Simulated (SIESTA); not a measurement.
ZrO2 under changes of volume

One of the cells (14.364 Å³/atom); the others are scaled copies at fixed shape and fractional positions:

```xyz
6
Lattice="-2.0076 2.0076 5.3459 2.0076 -2.0076 5.3459 2.0076 2.0076 -5.3459" Properties=species:S:1:pos:R:3 pbc="T T T"
Zr    0.0000    2.0076    2.6729
Zr    0.0000    0.0000    0.0000
O     0.0000    2.0076    0.5174
O     0.0000    2.0076    4.8285
O     0.0000    0.0000    2.1555
O     0.0000    0.0000    8.5362
```

Measurements of this composition are mostly on another form, of space group No. 14.

| Property | Result |
| --- | --- |
| Program | SIESTA 5.4.2 |
| Functional | PBEsol |
| Potentials or basis | PseudoDojo 0.4 standard (PBEsol files) |
| Basis | DZP (energy shift 0.003 Ry; two zetas on semicore shells) |
| Grid cutoff | 800 Ry |
| Energy shift | 0.003 Ry |
| k mesh | 7 × 7 × 7 |
| Occupations | fermi-dirac, width 0.05 eV |
| Spin | no spin polarisation |

```tsv
volume (Å³/atom)	energy over the lowest point (meV/atom)	pressure (GPa)	gap on the mesh (eV)	largest force (eV/Å)
13.502	54.56	17.0	3.74	0.277
13.790	?	?	?	?
14.077	11.71	7.3	3.66	0.080
14.364	2.40	3.2	3.61	0.008
14.652	0.00	-0.5	3.55	0.090
14.939	4.04	-3.9	3.49	0.164
15.226	13.85	-7.0	3.43	0.237
```

What does the run at 13.790 Å³/atom give?

Energy over the lowest point 28.89 meV/atom; pressure 11.9 GPa; gap on the mesh 3.70 eV; largest force 0.175 eV/Å.

Worked out: A Birch-Murnaghan fit of order 3 (a polynomial in V^(-2/3)) to the other rows has its minimum at 14.61 Å³/atom with B0 = V·E''(V) = 183 GPa and B' = 3.9 at fixed shape and positions, which overstates the stiffness. It gives 28.83 meV/atom at 13.790 Å³/atom, against the run's 28.89, and -dE/dV = 11.8 GPa, against 11.9. A parabola through the other rows of the gap, of slope -1.99 eV per unit of ln V there, gives 3.70 eV, against the run's 3.70.

Energies are extrapolated to zero smearing.

Caveats: an odd mesh through Γ misses points on the zone boundary, where band edges often lie; the basis of atomic orbitals isn't converged, which shifts pressures, moduli and gaps. Spin-orbit coupling on Zr is left out.

Time and hardware: 7 timed runs behind this (PBEsol single point; inputs of 6 atoms) needed 1.8 to 2.5 min of wall time each (median 2.3 min), on one thread of Arm Neoverse V1. Launch command of the longest: `siesta < ZrO2.fdf > ZrO2.out 2>&1`. The hosts were shared, so the times are rough.
